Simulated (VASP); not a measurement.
# ZnSe (Stilleite) (F-43m) in VASP: settings compared, part 2 of 2

VASP 6.6.1. The steps go on from the part before.

## Step 4: Dielectric tensor, PBE

File INCAR:

```
PREC = Accurate ; ENCUT = 520
EDIFF = 1E-8 ; ISMEAR = 0
SIGMA = 0.03 ; LREAL = False
LASPH = True ; NELM = 80
ALGO = Normal ; ISIF = 2
LWAVE = False ; LCHARG = False
GGA = PE ; LEPSILON = True
```

File KPOINTS:

```
Automatic mesh
0
Monkhorst-Pack
  14 14 14
```

File POSCAR:

```
ZnSe                                    
1.0
    0.0000000000      2.8206646090      2.8206646090
    2.8206646090      0.0000000000      2.8206646090
    2.8206646090      2.8206646090      0.0000000000
  Zn              Se            
     1     1
Direct
     0.0000000000000000    0.0000000000000000    0.0000000000000000
     0.2500000000000000    0.2500000000000000    0.2500000000000000
```

Potentials or basis: VASP PAW PBE potentials, release 64 (Zn, Se).

Run with:

```bash
cat potpaw_PBE.64/Zn/POTCAR potpaw_PBE.64/Se/POTCAR > POTCAR
mpirun -np 1 vasp_std > vasp.out
```

OUTCAR:

```text
PREC = Accurate
   ENCUT = 520
   EDIFF = 1E-8
   ISMEAR = 0
   LREAL = False
   LASPH = True
   NELM = 80
   ISIF = 2
   GGA = PE
   LEPSILON = True

 ion  position               nearest neighbor table
   1  0.000  0.000  0.000-   2 2.44   2 2.44   2 2.44   2 2.44
   2  0.250  0.250  0.250-   1 2.44   1 2.44   1 2.44   1 2.44

  LATTYP: Found a face centered cubic cell.
 ALAT       =     5.6413292180

  Lattice vectors:

 A1 = (   0.0000000000,   2.8206646090,   2.8206646090)
 A2 = (   2.8206646090,   0.0000000000,   2.8206646090)
 A3 = (   2.8206646090,   2.8206646090,   0.0000000000)

Analysis of symmetry for initial positions (statically):
=====================================================================
 Subroutine PRICEL returns:
 Original cell was already a primitive cell.

 Routine SETGRP: Setting up the symmetry group for a
 face centered cubic supercell.

 Subroutine GETGRP returns: Found 24 space group operations
 (whereof 24 operations were pure point group operations)
 out of a pool of 48 trial point group operations.

The static configuration has the point symmetry T_d .

Analysis of symmetry for dynamics (positions and initial velocities):
[... 603 lines left out ...]
  ---------------------------------------------------
  free energy    TOTEN  =        -0.83486823 eV

  energy without entropy =       -0.83486823

------------------------ aborting loop because EDIFF is reached ----------------------------------------

 PIEZOELECTRIC TENSOR FIELD DIRECTION 3  (e Angst)
 -----------------------------------------------------------------------------
     0.00016 -1.93508  0.00000           ( -0.00000  0.02166  0.00000)
    -1.93508  0.00016  0.00000           (  0.02166 -0.00000  0.00000)
     0.00000  0.00000 -0.00173           (  0.00000  0.00000  0.00000)

 PIEZOELECTRIC TENSOR FIELD DIRECTION 3  (C/m^2)
 -----------------------------------------------------------------------------
     0.00006 -0.69076  0.00000
    -0.69076  0.00006  0.00000
     0.00000  0.00000 -0.00062

 MACROSCOPIC STATIC DIELECTRIC TENSOR (including local field effects in DFT)
 ------------------------------------------------------
           7.184782    -0.000000     0.000000
          -0.000000     7.184782     0.000000
          -0.000000     0.000000     7.184782
 ------------------------------------------------------

 PIEZOELECTRIC TENSOR (including local field effects)  for field in x, y, z        (e  Angst)
          XX          YY          ZZ          XY          YZ          ZX
  --------------------------------------------------------------------------------
  x     0.00000    -0.00000     0.00000    -0.00000    -1.93824     0.00000
  y    -0.00000     0.00000    -0.00000     0.00000    -0.00000    -1.93824
  z    -0.00000    -0.00000     0.00000    -1.93824     0.00000    -0.00000

 PIEZOELECTRIC TENSOR (including local field effects)  for field in x, y, z        (C/m^2)
          XX          YY          ZZ          XY          YZ          ZX
  --------------------------------------------------------------------------------
  x     0.00000    -0.00000     0.00000    -0.00000    -0.69189     0.00000
  y    -0.00000     0.00000    -0.00000     0.00000    -0.00000    -0.69189
  z    -0.00000    -0.00000     0.00000    -0.69189     0.00000    -0.00000

 BORN EFFECTIVE CHARGES (including local field effects) (in |e|, cummulative output)
 ---------------------------------------------------------------------------------
 ion    1
    1     2.03250     0.00000    -0.00000
    2    -0.00000     2.03250     0.00000
    3    -0.00000    -0.00000     2.03250
 ion    2
    1    -2.03250     0.00000     0.00000
    2     0.00000    -2.03250    -0.00000
    3     0.00000     0.00000    -2.03250
```

stdout:

```text
POSCAR found type information on POSCAR ZnSe
 POSCAR found :  2 types and       2 ions
 scaLAPACK will be used
 LDA part: xc-table for (Slater+PW92), standard interpolation
 -----------------------------------------------------------------------------
|                                                                             |
[... 38 lines left out ...]
 Linear response to external field, progress :
  Direction:   1
 dielectric tensor                  component  1 :     7.185     0.296     0.000
 Linear response to external field, progress :
  Direction:   2
 dielectric tensor                  component  2 :    -0.000     7.185    -0.324
 Linear response to external field, progress :
  Direction:   3
 dielectric tensor                  component  3 :     0.455    -0.013     7.185
 Born effective charges drift removed
```

It took 29 min on 1 thread of Intel Xeon 6975P-C (Granite Rapids), shared host; peak memory 1.9 GiB.

Results:

* Electronic dielectric tensor (diagonal): 7.18
* Born charges (mean of the diagonal): Zn +2.03; Se -2.03 e

Electronic dielectric tensor:
```
7.18 0.00 0.00
0.00 7.18 0.00
0.00 0.00 7.18
```

Born effective charge tensors (e):
atom 1, Zn
```
2.03 0.00 0.00
0.00 2.03 0.00
0.00 0.00 2.03
```
atom 2, Se
```
-2.03  0.00  0.00
 0.00 -2.03  0.00
 0.00  0.00 -2.03
```

## Step 5: Against experiment

Step 2. Measured gap of ZnSe: 2.695 eV (an exciton energy, a little under the gap; 300 K; “Alloy Disordering Effects on the Thermal Conductivity and Energy Gap Temperature Dependence of Cd1−xZnxSe Ternary Crystals Grown by the Bridgman Method”, 2023, pmc:10253836). This calculation gives 2.82 eV (+0.12 eV). Spin-orbit coupling on Se is left out. The value is that of TB-mBJ, without temperature or zero-point motion.

Step 4. Against the measured high-frequency dielectric constant of ZnSe, 5.9 (a printed reference work, textbook), the calculated 7.18 is off by +21.8 %.
